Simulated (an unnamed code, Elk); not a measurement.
Do Elk and the unnamed code agree on YZn (Pm-3m)?

```xyz
2
Lattice="3.5600 0.0000 0.0000 0.0000 3.5600 0.0000 0.0000 0.0000 3.5600" Properties=species:S:1:pos:R:3 pbc="T T T"
Y     0.0000    0.0000    0.0000
Zn    1.7800    1.7800    1.7800
```

Cell and positions are as listed in the database, not relaxed. Both programs use PBEsol, scalar-relativistic bands, a 8×8×8 mesh for the density and a 12×12×12 mesh for the levels. Elk 11.2.3 with local patches: APW+lo, RKmax 7.5, extra and conduction local orbitals on the fine mesh. The unnamed code: LAPW with a basis error target of 1 meV/atom.

(1) How do the interband spectra along x compare, as means of ε₂ over windows of 3 eV (independent particles; Gaussian lines of σ = 0.15 eV in the unnamed code, Lorentzian lines of half width 0.19 eV in Elk)?

## Answers

(1) 

```
window (eV)   Elk  unnamed  unnamed/Elk
     3 to 6  7.40    7.46        1.01
     6 to 9  2.90    2.91        1.00
    9 to 12  0.79    0.71        0.90
   12 to 15  0.30    0.26        0.86
   15 to 18  0.31    0.29        0.94
   18 to 21  0.22    0.18        0.84
   21 to 24  0.84    0.85        1.01
```

Lorentzian tails move some weight between windows, most of all next to a gap or a strong peak.

Known limits: filled d bands lie too high at this level, so their transitions start too early; these sums move with the mesh, by several per cent and more for small sheets; Fermi surface not resolved by the mesh.

Wall times with 2 atoms in the input: PBEsol band structure in the unnamed code, 80 s on one thread of Arm Neoverse V2. The hosts were shared, so the times are rough. The unnamed code was a development build.
